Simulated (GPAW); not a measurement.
Runs of GPAW 26.7.0 on K2Se. Symmetry: Fm-3m, No. 225, cubic system. The conventional cell has a = 7.676 Å, b = 7.676 Å, c = 7.676 Å, α = 90.00°, β = 90.00°, γ = 90.00°. Se (site symmetry m-3m) is surrounded by 8 K at 3.32 Å. K (site symmetry -43m) has 4 Se at 3.32 Å as nearest neighbours. 

```tsv
task	level	potentials or basis	spin	k mesh	cutoff (eV)	smearing	maxiter	band path	band points	spin axis theta (degrees)	spin axis phi (degrees)	gap on the mesh (eV)	pressure (GPa)
band structure	PBEsol	PAW data sets generated in the run's folder for this functional, pw	SOC, no magnetisation	6 × 6 × 6	600	fermi-dirac 0.05 eV	150	GXWKGLUWLK,UX	100	54.7	45	1.97	-0.4
single point	PBEsol	PAW data sets generated in the run's folder for this functional, pw	off	5 × 5 × 5	450	fermi-dirac 0.05 eV	120	-	-	-	-	2.07	-0.8
dielectric tensor	LDA	the program's PAW data sets (release 1.2.1) made for this functional, pw	off	5 × 5 × 5	450	fermi-dirac 0.001 eV	150	-	-	-	-	1.90	-
single point	LDA	the program's PAW data sets (release 1.2.1) made for this functional, pw	off	5 × 5 × 5	450	fermi-dirac 0.05 eV	120	-	-	-	-	1.90	(b)
band structure	PBEsol	PAW data sets generated in the run's folder for this functional, pw	off	6 × 6 × 6	600	fermi-dirac 0.05 eV	150	GXWKGLUWLK,UX	100	-	-	(a)	-0.4
```

Alike in all rows: cell as given.

Question: Estimate the missing entries.

Answer: (a) 2.06; (b) -1.9.

Caveats: an odd mesh through Γ misses points on the zone boundary, where band edges often lie (some runs); the cutoff is short for stress and forces, so pressures can be off by a GPa or more (some runs); spin-orbit coupling was added after a scalar SCF, so levels and gaps hold it while energy, forces, pressure and moments don't (some runs); this program's spin-orbit splittings come out too wide for heavy elements (some runs); the long-wavelength limit can be off by a per cent or two (some runs).

A k mesh can miss the band edges, and rows without SOC leave out spin-orbit coupling on Se.

Cost: 5 timed runs behind this (inputs of 3 atoms) took 8.4 s to 9.7 min of wall time each (median 2.8 min), on one thread of Arm Neoverse V1 or Intel Xeon 6975P-C (Granite Rapids). Among them: PBEsol single point, 8.4 s; LDA single point, 12 s; PBEsol band structure (2 runs), 2.8 min each. Each time covers all that its run computed. The hosts were shared with other jobs, which can slow a run.
